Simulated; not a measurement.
**LaNiO3 (R-3c): which magnetic order lies lowest**

Aim: compare the state of LaNiO3 (R-3c) with parallel moments with one other state at the same geometry.

Computed with an electronic-structure code (DFT PBE+U (U_eff = 6.2 eV on Ni 3d), scalar-relativistic, plane waves, PAW, unless a step's input says otherwise).

## Step 1: The starting structure

The structure is trigonal, space group R-3c (No. 167). Conventional cell: a = 5.600 Å, b = 5.600 Å, c = 13.196 Å, α = 90.00°, β = 90.00°, γ = 120.00°. La (site symmetry 32) is surrounded by 9 O at 2.42 to 2.76 Å. Ni (site symmetry -3) is surrounded by 6 O at 1.99 Å. Around O (site symmetry 2) lie 2 Ni at 1.99 Å and 3 La at 2.42 to 2.76 Å.

Coordinates:

```xyz
10
Lattice="2.8000 1.6166 4.3987 -2.8000 1.6166 4.3987 0.0000 -3.2331 4.3987" Properties=species:S:1:pos:R:3 pbc="T T T"
La    0.0000    0.0000    3.2990
La    0.0000    0.0000    9.8970
Ni    0.0000    0.0000    0.0000
Ni    0.0000    0.0000    6.5980
O     0.3819    1.6166    7.6976
O    -1.5909   -0.4775    7.6976
O     1.2090   -1.1390    7.6976
O    -0.3819   -1.6166    5.4983
O     1.5909    0.4775    5.4983
O    -1.2090    1.1390    5.4983
```

An earlier run at PBE+U (U_eff = 6.2 eV on Ni 3d) left this cell at 11.946 Å³/atom and -0.02 GPa (6×6×6 mesh).

## Step 2: Coarse mesh, to find the state of the open shells

input.yaml

```yaml
crystal:
  lattice:
    - [2.7999674729, 1.6165619741, 4.3986562711]
    - [-2.7999674729, 1.6165619741, 4.3986562711]
    - [0.0, -3.2331239484, 4.398656271]
  atoms:
    - { symbol: La, position: [0.25, 0.25, 0.25] }
    - { symbol: La, position: [0.75, 0.75, 0.75] }
    - { symbol: Ni, position: [0.0, 0.0, 0.0], spin: 3.0 }
    - { symbol: Ni, position: [0.5, 0.5, 0.5], spin: -3.0 }
    - { symbol: O, position: [0.818202049, 0.681797951, 0.25] }
    - { symbol: O, position: [0.25, 0.818202049, 0.681797951] }
    - { symbol: O, position: [0.681797951, 0.25, 0.818202049] }
    - { symbol: O, position: [0.181797951, 0.318202049, 0.75] }
    - { symbol: O, position: [0.75, 0.181797951, 0.318202049] }
    - { symbol: O, position: [0.318202049, 0.75, 0.181797951] }
basis:
  ecutwfc: 420
  ecutrho_ratio: 4
kpoints:
  mp_grid: { grid: [3, 3, 3] }
hamiltonian:
  xc: pbe
  hubbard: { sites: [{ species: Ni, l: d, u_eff: 6.2 }] }
  pseudopotentials: { kind: paw, frozen_core: stored }
scf:
  occupations: { method: gaussian, width: 0.05 }
output:
  forces: true
  stress: true
  eigenvalues: true
  populations: true
  hubbard: { sites: [{ species: La, l: f }, { species: Ni, l: d }] }
magnetization:
  spin_polarized: true
```

Started as:

```sh
> dft run input.yaml --threads 2 --pin off --max-ram 5120MiB --backend cpu --events-out ev --progress --plain --runs-dir out
```

The log of the run:

```text
Warning: where an SCF of this run starts from atoms to list the orders of its open shells, Ni (site 2, from 0) starts with 2.00 μB on its 3d shell, in the place of the 3.00 μB that the deck gives it: its open shells can hold no more by Hund's first rule. To start from spheres of the given moment, type scf.initial_density.shell_occupations: []
Warning: where an SCF of this run starts from atoms to list the orders of its open shells, Ni (site 3, from 0) starts with -2.00 μB on its 3d shell, in the place of the -3.00 μB that the deck gives it: its open shells can hold no more by Hund's first rule. To start from spheres of the given moment, type scf.initial_density.shell_occupations: []
Warning: RAYON_NUM_THREADS=2 ignored (pool sized by the plan → 2); use --threads N
La: projections on atomic orbitals take those of the free atom [Kr 4d10] 4f0 5s2 5p6 5d1 6s2, of charge +0.00 (hamiltonian.pseudopotentials.projection_atoms); the dataset's partial waves leave at most 1.9e-5 of an orbital's norm unspanned inside its sphere
Ni: projections on atomic orbitals take those of the free atom [Ne] 3s2 3p6 3d8 4s2, of charge +0.00 (hamiltonian.pseudopotentials.projection_atoms); the dataset's partial waves leave at most 1.6e-6 of an orbital's norm unspanned inside its sphere
O: projections on atomic orbitals take those of the free atom [He] 2s2 2p4, of charge +0.00 (hamiltonian.pseudopotentials.projection_atoms); the dataset's partial waves leave at most 1.9e-8 of an orbital's norm unspanned inside its sphere
Engine: dft, x86_64-unknown-linux-gnu
Pseudopotentials: kind: paw
Pseudopotential: La, paw, valence charge 11, recommended cutoff 420 eV (normal), La.paw
Pseudopotential: Ni, paw, valence charge 18, recommended cutoff 420 eV (normal), Ni.paw
Pseudopotential: O, paw, valence charge 6, recommended cutoff 420 eV (normal), O.paw
Functional definition: PBE
  parameter kappa = 0.804
  parameter beta = 0.06672455060314922
  exchange = pbe_x(kappa = kappa, mu = beta*pi^2/3)
  correlation = pbe_c(beta = beta)
Crystal: 10 atoms, lattice volume = 119.458 Å³
Basis set: ecut = 420 eV, 2337 PW (Γ), exchange–correlation on 80×80×80 points (8 copies of the dense FFT grid, shifted against one another)
Bands: 60, of which v1, the nominal top of the filled ones, is band 47 counted from 1 (46 counted from 0)
Symmetry: 6 space group operations
Space group: R-3 (ITA 148), of the structure as read, at distance tolerance 4.9e-5 Å
Magnetic group: BNS 167.107 (UNI 1337), of the structure as read, at distance tolerance 4.9e-5 Å
k-points: 6 of 27
Non-local potential: La, projectors of the file, l = 0: 3, l = 1: 2, l = 2: 2, l = 3: 3
Non-local potential: Ni, projectors of the file, l = 0: 3, l = 1: 2, l = 2: 3, l = 3: 1
Non-local potential: O, projectors of the file, l = 0: 2, l = 1: 2, l = 2: 1
PAW form: soft (Blöchl's): semilocal exchange-correlation on the pseudo side does not see the compensation charge
PAW one-centre angular grid: La, 590 points (default); XC on 64 Gauss nodes
PAW one-centre angular grid: Ni, 590 points (default); XC on 64 Gauss nodes
PAW one-centre angular grid: O, 110 points (default); XC on 64 Gauss nodes
Initial density: superposition of atomic densities (chi_scale 0.1, normalization cell, long waves kept (reshape's long-wave potential 0.00 eV rms))
Starting moments: Σ|m| = 6 μB on 2 of 10 sites
Starting magnetic order: altermagnet, g-wave, bulk spin-momentum locking; spin-degenerate planes through Γ normal to [0 1 -1], [1 -1 0], [1 0 -1] of the run's lattice
Initial wavefunctions: pseudopotential atomic-orbital guess
Functional: x = pbe(κ = 0.804, μ = 0.2195149727645171), c = pbe(β = 0.06672455060314922)
SCF iter   1: F=—  HF=-27585.002902 eV  |F-HF|=—  |Δ(HF+E_count)|=         —  Δρ=1.29e-1 (↑1.29e-1 ↓1.29e-1)  dr2=4.08e1  dr2_m=5.70e0  M=-0.000 μB ∫|m|=1.744 μB  β_m=0.30  ethr=3.10e-3  ⟨swp⟩=4.2  Hψ=2288  notcnv=0
preconditioner: auto → Kerker (q_TF=auto, 2.621 Å⁻¹)  [metal: Δε(μ)=0.096 eV  Ē_g=9.756 eV  σ=0.050 eV  W_gap=0.50  n_scr=26 (ndim 8)  ℏωp=29.2 eV  f_vac=0.000  D(μ)=3.55/eV (n_scr^D=26)]
spin=Collinear: Kerker preconditioning applied to the charge; magnetization (m = ρ↑ − ρ↓) channel mixes plain (no charge-response kernel on spin).
SCF iter   2: F=—  HF=-27583.403733 eV  |F-HF|=—  |Δ(HF+E_count)|=    1.60e0  Δρ=6.39e-2 (↑6.39e-2 ↓6.38e-2)  dr2=7.89e0  dr2_m=1.72e0  M=-0.000 μB ∫|m|=4.309 μB  β_m=1.00  ethr=3.10e-3  ⟨swp⟩=3.3  Hψ=1642  notcnv=0  defer=56
SCF iter   3: F=—  HF=-27582.699779 eV  |F-HF|=—  |Δ(HF+E_count)|=   7.04e-1  Δρ=4.39e-2 (↑4.39e-2 ↓4.39e-2)  dr2=1.11e0  dr2_m=1.63e0  M=0.000 μB ∫|m|=3.128 μB  β_m=0.30  ethr=3.10e-3  ⟨swp⟩=3.0  Hψ=1512  notcnv=0  defer=58
SCF iter   4: F=—  HF=-27583.658821 eV  |F-HF|=—  |Δ(HF+E_count)|=   9.59e-1  Δρ=2.81e-2 (↑2.79e-2 ↓2.81e-2)  dr2=1.46e-1  dr2_m=8.16e-1  M=-0.004 μB ∫|m|=3.095 μB  β_m=0.30  ethr=1.18e-3  ⟨swp⟩=3.0  Hψ=1300  notcnv=0  defer=66
SCF iter   5: F=—  HF=-27584.359478 eV  |F-HF|=—  |Δ(HF+E_count)|=   7.01e-1  Δρ=2.58e-2 (↑2.58e-2 ↓2.53e-2)  dr2=7.87e-2  dr2_m=6.87e-1  M=-0.005 μB ∫|m|=2.912 μB  β_m=0.30  ethr=1.56e-4  ⟨swp⟩=3.2  Hψ=1097  notcnv=0  defer=66
SCF iter   6: F=—  HF=-27584.859948 eV  |F-HF|=—  |Δ(HF+E_count)|=   5.00e-1  Δρ=2.02e-2 (↑1.97e-2 ↓2.02e-2)  dr2=8.16e-2  dr2_m=4.11e-1  M=0.008 μB ∫|m|=2.853 μB  β_m=0.30  ethr=8.38e-5  ⟨swp⟩=3.4  Hψ=1409  notcnv=0  defer=66
SCF iter   7: F=—  HF=-27585.146818 eV  |F-HF|=—  |Δ(HF+E_count)|=   2.87e-1  Δρ=1.47e-2 (↑1.47e-2 ↓1.29e-2)  dr2=7.43e-3  dr2_m=2.07e-1  M=-0.047 μB ∫|m|=2.850 μB  β_m=0.30  ethr=8.38e-5  ⟨swp⟩=2.0  Hψ=1040  notcnv=0  defer=66
Mixer restart at iter 7: flushing history
spin-set hold released at iteration 7 (site moments contracting): the magnetisation degrees of freedom join the quasi-Newton model from the next iteration; the mixer history was flushed
SCF iter   8: F=—  HF=-27588.313437 eV  |F-HF|=—  |Δ(HF+E_count)|=         —  Δρ=3.03e-2 (↑1.97e-2 ↓3.03e-2)  dr2=1.70e-1  dr2_m=3.86e-1  M=0.536 μB ∫|m|=3.268 μB  β_m=1.00  ethr=7.90e-6  ⟨swp⟩=2.0  Hψ=1317  notcnv=0  defer=66
Mixer restart at iter 8: flushing history
[... 27 lines left out ...]
SCF iter  29: F=—  HF=-27586.376969 eV  |F-HF|=—  |Δ(HF+E_count)|=   1.30e-6  Δρ=2.78e-5 (↑2.78e-5 ↓2.16e-5)  dr2=1.42e-6  dr2_m=8.38e-8  M=-2.000 μB ∫|m|=3.858 μB  β_m=0.75  ethr=6.00e-10  ⟨swp⟩=2.1  Hψ=1396  notcnv=0  defer=61
SCF iter  30: F=—  HF=-27586.376970 eV  |F-HF|=—  |Δ(HF+E_count)|=   4.28e-7  Δρ=1.72e-5 (↑1.72e-5 ↓1.21e-5)  dr2=2.97e-7  dr2_m=7.32e-8  M=-2.000 μB ∫|m|=3.858 μB  β_m=0.88  ethr=6.00e-10  ⟨swp⟩=2.1  Hψ=1195  notcnv=0  defer=61
SCF iter  31: F=—  HF=-27586.376972 eV  |F-HF|=—  |Δ(HF+E_count)|=   2.26e-6  Δρ=2.79e-5 (↑2.17e-5 ↓2.79e-5)  dr2=1.59e-6  dr2_m=5.44e-8  M=-2.000 μB ∫|m|=3.859 μB  β_m=0.56  ethr=3.16e-10  ⟨swp⟩=2.3  Hψ=1212  notcnv=0  defer=61  recentre
SCF iter  32: F=—  HF=-27586.376973 eV  |F-HF|=—  |Δ(HF+E_count)|=   6.09e-7  Δρ=6.88e-6 (↑6.88e-6 ↓5.88e-6)  dr2=1.13e-7  dr2_m=7.75e-9  M=-2.000 μB ∫|m|=3.859 μB  β_m=0.52  ethr=3.16e-10  ⟨swp⟩=2.4  Hψ=1198  notcnv=0  defer=61
SCF iter  33: F=-27586.376973 eV  HF=-27586.376973 eV  |F-HF|=9.66e-9  |Δ(HF+E_count)|=   3.10e-7  Δρ=2.26e-6 (↑2.26e-6 ↓2.19e-6)  dr2=2.13e-8  dr2_m=5.62e-10  M=-2.000 μB ∫|m|=3.859 μB  ethr=1.06e-10  ⟨swp⟩=12.9  Hψ=4082  notcnv=0
SCF 1 converged in 33 iterations: F = -27586.376973 eV  dr2 = 2.13e-8
Symmetry: 2 space group operations
k-points: 14 of 27
Initial density: read from a saved state, or passed on in memory by an earlier SCF of this step, an earlier step, the calling program or the single point that the run made first
Starting moments: Σ|m| = 6 μB on 2 of 10 sites; this step starts from the density that it was given
Initial wavefunctions: those read from a saved state, or passed on in memory by an earlier step or the calling program
iter 1 solved again at ethr=2.26e-11 eV; its pass at ethr=1.06e-6 eV (dr2=2.13e-8 eV) is discarded
SCF iter   1: F=—  HF=-27586.376973 eV  |F-HF|=—  |Δ(HF+E_count)|=         —  Δρ=2.26e-6 (↑2.26e-6 ↓2.19e-6)  dr2=2.13e-8  dr2_m=5.62e-10  M=-2.000 μB ∫|m|=3.859 μB  ethr=2.26e-11  ⟨swp⟩=1.0  Hψ=7228  notcnv=0
preconditioner: auto → Kerker (q_TF=auto, 2.621 Å⁻¹)  [metal: Δε(μ)=0.037 eV  Ē_g=11.178 eV  σ=0.050 eV  W_gap=0.40  n_scr=26 (ndim 8)  ℏωp=29.2 eV  f_vac=0.000  D(μ)=4.36/eV (n_scr^D=26)]
spin=Collinear: Kerker preconditioning applied to the charge; magnetization (m = ρ↑ − ρ↓) channel mixes plain (no charge-response kernel on spin).
SCF iter   2: F=—  HF=-27586.366073 eV  |F-HF|=—  |Δ(HF+E_count)|=   1.09e-2  Δρ=1.38e-3 (↑1.38e-3 ↓9.11e-4)  dr2=3.69e-3  dr2_m=2.12e-4  M=-2.000 μB ∫|m|=3.861 μB  ethr=1.06e-6  ⟨swp⟩=1.0  Hψ=6128  notcnv=0
SCF iter   3: F=—  HF=-27586.377083 eV  |F-HF|=—  |Δ(HF+E_count)|=   1.10e-2  Δρ=6.48e-4 (↑6.48e-4 ↓3.98e-4)  dr2=9.10e-4  dr2_m=2.17e-5  M=-2.000 μB ∫|m|=3.855 μB  ethr=1.06e-6  ⟨swp⟩=1.0  Hψ=4361  notcnv=0
SCF iter   4: F=—  HF=-27586.376962 eV  |F-HF|=—  |Δ(HF+E_count)|=   1.21e-4  Δρ=1.07e-4 (↑9.14e-5 ↓1.07e-4)  dr2=2.91e-5  dr2_m=8.05e-7  M=-2.000 μB ∫|m|=3.859 μB  ethr=1.06e-6  ⟨swp⟩=1.0  Hψ=3480  notcnv=0
an SCF along what the orbitals of the run's state read of its open shells (or to have them read: on a GPU, or by another smearing), with 4 of the crystal's symmetry operations given up (14 k-points in place of 6), reached no lower state that the run goes on to. This is no proof of a minimum
WARN: the starting moments were not kept: 1 of 2 ended reversed and 1 kept their direction, counting a site from 0.1 μB. The largest reversed, site 2 (counted from 0, in the order of the report's site_moments_mub), started with +3.0 μB and closes at -1.4e0 μB in its sphere. The starting moments cancel, and the net magnetisation is 2.1e0 μB in size, over 0.1 of its absolute magnetisation of 3.8e0 μB. The SCF closed on another magnetic arrangement than the starting moments describe; that does not show which of the two is lower. To try another start: change the starting moments (crystal.atoms[].spin, magnetization.per_species, magnetization.initial_magnetization, or on a non-collinear deck that types none of these the spinor_matrix: blocks that start its atoms; where the total moment is fixed, keep their sum and leave initial_magnetization as it is; typed ones take the place of any that the run laid by itself, positive ones on a crystal's lanthanoids without a Hubbard term where scf.initial_density.shell_occupations: [] is typed); see also scf.mixing.spin_hold.
SCF converged after 33 iterations
Magnetization: -2.0000 μB (46.0000 up, 48.0000 down)
Absolute magnetization: 3.8570 μB (∫|ρ↑−ρ↓|, with the PAW one-centre terms)
Spin contamination: 0.7135 ħ² per cell (⟨S²⟩ above its minimum at these occupations)
Per-site moments (μB) at R_I (Å): [(-0.004373331927064887, 0.9974416795629204), (-0.004373331927064757, 0.9974416795629204), (-1.3835300736632403, 0.8217349893126752), (-1.3835271146654773, 0.8217349893126753), (0.1421387115788133, 0.8217349893126754), (0.14213871157881325, 0.8217349893126753), (0.1421387115788134, 0.8217349893126754), (0.14213871157881316, 0.8217349893126754), (0.1421387115788132, 0.8217349893126752), (0.1421387115788135, 0.8217349893126753)]
Free energy (F): -27586.376973 eV
Harris-Foulkes:  -27586.376973 eV  (|F-HF|=9.66e-9)
Internal energy: -27586.371521 eV  (E = F + TS)
E sigma→0 (E₀):  -27586.374247 eV
Entropy (-TS):   -0.005452 eV (-0.545 meV/atom)
Fermi energy:    11.473414 eV
--- Per-component energies (eV) ---
  E_band       = -744.314592
  E_kinetic    = 1981.054403
  E_local      = -11670.800856  (includes V_loc(G=0)·N_el)
  E_nonlocal   = 1750.934444
  E_hartree    = 4845.034432
  E_xc         = -889.306056
  E_vxc        = -1076.496460  (∫ρ·V_xc dr)
  E_hubbard    = 3.168493  (on-site DFT+U / exact-exchange correction)
  E_vhub       = -44.431950  (the Hubbard potential's part of the band-sum identity)
  E_paw        = -15032.674768  (= ΣΔE_a)
  E_vpaw       = -1374.673087  (= ΣTr[D̂ρ^β])
  E_aug_tail   = 0.015507  (compensation charges beyond the density's cutoff)
  E_ewald      = -8573.797121
  E_smearing   = -0.005452  (= −TS)
  E_closure    = -0.000000  (closes the sum)
  Σ components = -27586.376973   (vs F -27586.376973, Δ=0.00e0)
--- Forces (eV/Å), atoms counted from 1 ---
  atom   1  La    -0.00000000     0.00000000    -0.00000540
  atom   2  La     0.00000000    -0.00000000     0.00000540
  atom   3  Ni     0.00000000     0.00000000     0.00000000
  atom   4  Ni    -0.00000000    -0.00000000    -0.00000000
  atom   5  O     -0.00736397    -0.00000888    -0.00000561
  atom   6  O      0.00368968    -0.00637294    -0.00000561
  atom   7  O      0.00367429     0.00638183    -0.00000561
  atom   8  O      0.00736397     0.00000888     0.00000561
  atom   9  O     -0.00368968     0.00637294     0.00000561
  atom  10  O     -0.00367429    -0.00638183     0.00000561
  max |Σ_I F_I| component: 2.60e-18 eV/Å
--- Stress (GPa, compression-positive) ---
        0.159292      -0.000015      -0.000000
        0.000015       0.159292       0.000000
        0.000000       0.000000      -0.189020
  P = ⅓ Tr σ = 0.0432 GPa (0.432 kbar)
--- Band table (eV; the first three rows and the last of 12) ---
  k-point 0 ↑: bands = ["-90.9786", "-90.9786", "-51.3894", "-51.3894", "-51.3890", "-51.3890", "-51.3556", "-51.3554", "-18.8417", "-18.6654", "-6.1998", "-5.5490", "-5.5490", "-5.4189", "-5.4189", "-5.1382", "-2.9087", "-2.4128", "-2.3325", "-2.3325", "-2.1758", "-2.1758", "5.3281", "6.4897", "6.4897", "6.5976", "7.0290", "7.0290", "7.2062", "7.6844", "7.6844", "8.0805", "8.4670", "8.4670", "9.5938", "10.0090", "10.0090", "10.3151", "10.3278", "10.3278", "10.3572", "10.3572", "10.4685", "10.7881", "10.7881", "10.9991", "13.9980", "13.9980", "15.7668", "15.7668", "15.9536", "15.9536", "16.0022", "16.0022", "16.0144", "16.0842", "16.0893", "16.2388", "16.2594", "16.2594"]
[... 3 lines left out ...]
Occupation matrices written to <dir>
--- Löwdin populations: 10 sites ---
  site symbol       q [e]    m [muB]
     0     La     10.1137    -0.0280
     1     La     10.1137    -0.0280
     2     Ni     16.6799    -1.4199
     3     Ni     16.6798    -1.4199
     4      O      6.6840     0.1528
     5      O      6.6840     0.1528
     6      O      6.6840     0.1528
     7      O      6.6840     0.1528
     8      O      6.6840     0.1528
     9      O      6.6840     0.1528
  spilling = 0.003285 (of n_electrons = 94.000000)
--- Occupation matrices: 4 shells (run DFT+U table (all-electron-ortho-atomic); ε = 4.10e-3) ---
  La0 f_4F: site group D3 (32)
  La0 f_4F up     Tr n = 0.1237  λ = 0.010 0.011 0.011 0.014 0.024 0.024 0.029  [4× z3 0.25 A2(0.50) | 2× xz2 0.42 E(1.00) | x(x2-3y2) 1.00 A1(1.00)]
  La0 f_4F dn     Tr n = 0.1273  λ = 0.011 0.011 0.011 0.015 0.025 0.025 0.029  [4× z3 0.25 A2(0.50) | 2× xz2 0.42 E(1.00) | x(x2-3y2) 1.00 A1(1.00)]
  La1 f_4F: site group D3 (32)
  La1 f_4F up     Tr n = 0.1237  λ = 0.010 0.011 0.011 0.014 0.024 0.024 0.029  [4× z3 0.25 A2(0.50) | 2× xz2 0.42 E(1.00) | x(x2-3y2) 1.00 A1(1.00)]
  La1 f_4F dn     Tr n = 0.1273  λ = 0.011 0.011 0.011 0.015 0.025 0.025 0.029  [4× z3 0.25 A2(0.50) | 2× xz2 0.42 E(1.00) | x(x2-3y2) 1.00 A1(1.00)]
  Ni2 d_3D: site group C3i (-3)
  Ni2 d_3D up     Tr n = 3.3850  λ = 0.199 0.199 0.995 0.996 0.996  [2× xz 0.33 (Eg 0.99) Eg(1.00) | 3× z2 0.33 (T2g 1.00) Eg(0.67)]
  Ni2 d_3D dn     Tr n = 4.8035  λ = 0.907 0.907 0.996 0.997 0.997  [2× xz 0.31 (Eg 0.99) Eg(1.00) | 3× z2 0.33 (T2g 1.00) Eg(0.67)]
  Ni3 d_3D: site group C3i (-3)
  Ni3 d_3D up     Tr n = 3.3850  λ = 0.199 0.199 0.995 0.996 0.996  [2× xz 0.33 (Eg 0.99) Eg(1.00) | 3× z2 0.33 (T2g 1.00) Eg(0.67)]
  Ni3 d_3D dn     Tr n = 4.8035  λ = 0.907 0.907 0.996 0.997 0.997  [2× xz 0.31 (Eg 0.99) Eg(1.00) | 3× z2 0.33 (T2g 1.00) Eg(0.67)]
  Tr n, λ and their labels are of the run-group-symmetrised matrices; stabiliser: 12 of 24 elements of G0×{1,Θ} (closed), max defect 3.9e-5 at τ = 8.7e-4
```

It took 14 s on 2 threads of AMD EPYC 9R45 (Zen 5), shared host; peak memory 1 GiB.

In short: volume 11.946 Å³/atom, pressure 0.04 GPa, a metal on this mesh, moments in the atoms' spheres Ni -1.38; O 0.14 μB.

[end of part 1 of 2]
